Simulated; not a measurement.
**Charge transition levels of the H interstitial in GaP, term by term**

All numbers below come from an electronic-structure code, DFT PBE, scalar-relativistic, plane waves, PAW. Run with 420 eV cutoff, 3×3×3 k-mesh, Gaussian smearing of 0.01 eV, collinear spin in charge 0 alone.

Host crystal, relaxed:

```
CELL_PARAMETERS angstrom
0.00000 2.75256 2.75256
2.75256 0.00000 2.75256
2.75256 2.75256 0.00000
ATOMIC_POSITIONS crystal
Ga 0.00000 0.00000 0.00000
P 0.25000 0.25000 0.25000
```

The H interstitial was set at (0.500, 0.500, 0.500) of the host cell, in a supercell of 8 sites (167 Å³), relaxed at fixed cell in each charge q. The host's Kohn–Sham gap is 1.58 eV and its static dielectric constant 12.9 (mean). For each charge: the supercell's free energy over the neutral one with q electrons exchanged at the valence band top, F(q) − F(0) + qE_v; the image-charge term; and the term that aligns the potential far from the defect with the host's.

```csv
q,F(q) − F(0) + qE_v (eV),image charge (eV),alignment (eV)
+1,-0.017,0.289,0.095
0,0.000,0.000,0.000
-1,0.957,0.289,-0.102
```

Problem. Add the terms and find the levels between neighbouring charges, ε(q/q′) = [A(q′) − A(q)]/(q − q′), with and without the two corrections.

Solution. A(q): 0.366 eV for +1, 0.000 eV for 0, 1.144 eV for -1.
| level | corrected (eV over E_v) | uncorrected (eV) |
| --- | --- | --- |
| (+1/0) | -0.37 | 0.02 |
| (0/-1) | 1.14 | 0.96 |

As a check, a point charge in a simple cubic cell of this volume has q²αe²/(2εL) = 0.289 q² eV (e² = 14.40 eV Å, α = 2.837, L = 5.51 Å); the shape of the real cell can change it somewhat. The term grows as q², so it pushes donor levels down and acceptor levels up. The program doubts the alignment for q = +1, -1, so levels beside it are uncertain by about that term.

Problem. Which of these charges is lowest with the Fermi level at the valence band top, at mid-gap and at the conduction band bottom?

Solution. The line A(q) + qE_F that lies lowest gives the charge: 0 at E_F = 0.00 eV, 0 at E_F = 0.79 eV, -1 at E_F = 1.58 eV. (+1/0) falls outside this Kohn–Sham gap, so the change of charge isn't reached within it; the real gap is usually wider and may hold a localised level, while a level that comes from a carrier in the host's bands only marks the band edge and moves with it. In charge +1, 0 the cell has partly filled levels, from a carrier spread over the host's bands, a defect level that the small cell broadens into a band, or a degenerate defect level that the symmetric start can't split, so the levels beside it are doubtful. In charge +1 the extra carrier may sit in the host's bands, sampled away from their edge; a term of -0.37 eV would put the level beside it at that edge (it also undoes corrections that don't apply to a spread carrier) and isn't included above. Charges beyond those computed could lie lower near the band edges.

Problem. The neutral defect forms at 2.12 eV with atoms taken from and returned to the elements. What are the formation energies at those three Fermi levels, and what share of sites would hold the defect at 1200 K with E_F at mid-gap, if the host still stood at that temperature?

Solution. E_f = E_f(0) + A(q) + qE_F = 2.12, 2.12, 1.68 eV. In the dilute limit the share is exp(−E_f/k_BT) = exp(−2.119/0.1034) = 1.3×10⁻⁹, leaving out degeneracy and vibrational entropy. This is the H-rich limit; a poorer supply of H, or a competing compound of it, raises E_f. The small cell and the narrow Kohn–Sham gap leave errors of tenths of an eV or more, which change the share by orders of magnitude.

Time and hardware: 7 of the runs behind this (inputs of 2 to 9 atoms) took 1.4 to 28 s of wall time each (median 4.4 s), on 1 to 4 threads of Arm Neoverse V1 or Intel Xeon at 2.6 GHz (Ice Lake), where recorded. Among them: PBE single point (8 atoms), 1.4 s on 4 threads; PBE relaxation (3 runs, 9 atoms), 2.7 to 6.3 s each on 4 threads. The times give a sense of scale, and aren't a controlled comparison. Some machines were shared, and the program was a development build.
